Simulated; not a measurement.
## Sc₃InN: do energies and stresses tell the same story?

Theory: DFT PBE, scalar-relativistic, plane waves, PAW.

Cutoff 420 eV; k points 8×8×8 on the computed 5-atom cell (Γ-centred); Gaussian smearing, width 0.10 eV; no spin polarisation.

Relaxed cell: Pm-3m, a = 4.470 Å, b = 4.470 Å, c = 4.470 Å, α = 90.00°, β = 90.00°, γ = 90.00°, 5 atoms in the primitive cell. Whether it is the stable form of this composition wasn't checked.

Energies at zero smearing and pressures from the stress tensor, at volumes with shape and atoms relaxed:
```csv
V (Å³/atom),E − E(first) (meV/atom),P (GPa)
15.715,0.00,17.56
16.251,-49.26,12.09
16.787,-81.59,7.41
17.323,-99.48,3.42
17.858,-104.99,0.00
18.394,-99.90,-2.93
18.930,-85.74,-5.44
19.644,-54.99,-8.23
```

Check P = −dE/dV between neighbouring volumes, and get the bulk modulus from the pressures alone.

With 1 eV/Å³ = 160.2 GPa:
```json
{"middle V (Å³/atom)": "15.983", "−ΔE/ΔV (GPa)": "14.731", "mean P (GPa)": "14.823"}
{"middle V (Å³/atom)": "16.519", "−ΔE/ΔV (GPa)": "9.670", "mean P (GPa)": "9.751"}
{"middle V (Å³/atom)": "17.055", "−ΔE/ΔV (GPa)": "5.349", "mean P (GPa)": "5.417"}
{"middle V (Å³/atom)": "17.590", "−ΔE/ΔV (GPa)": "1.649", "mean P (GPa)": "1.709"}
{"middle V (Å³/atom)": "18.126", "−ΔE/ΔV (GPa)": "-1.522", "mean P (GPa)": "-1.465"}
{"middle V (Å³/atom)": "18.662", "−ΔE/ΔV (GPa)": "-4.236", "mean P (GPa)": "-4.182"}
{"middle V (Å³/atom)": "19.287", "−ΔE/ΔV (GPa)": "-6.897", "mean P (GPa)": "-6.831"}
```

The two differ by 0.09 GPa at most. The mean of two end pressures misses the average over a step by about ΔV² P″/12, up to 0.07 GPa here; with that taken off 0.02 GPa remains. Around V = 17.858 Å³/atom, the two neighbours give B = −V ΔP/ΔV = 17.858 × 6.35 / 1.071 = 105.8 GPa, against B0 = 105.4 GPa from the Birch–Murnaghan fit of the energies.

Spin polarisation was left out, and a magnetic state may lie lower.

Wall times with 5 atoms in the input, where recorded: PBE single point (8 runs), 3.6 to 73 s each; PBE cell relaxation, 25 s. They ran on one thread of Arm Neoverse V2 or Intel Xeon Platinum 8488C (Sapphire Rapids). Launch command: `dft run input.yaml --threads 1 --pin off --max-ram 2560MiB --backend cpu --events-out ev --progress --plain --runs-dir out`. The times give a sense of scale, and aren't a controlled comparison. The hosts were shared, so the times are rough. The program was a development build.
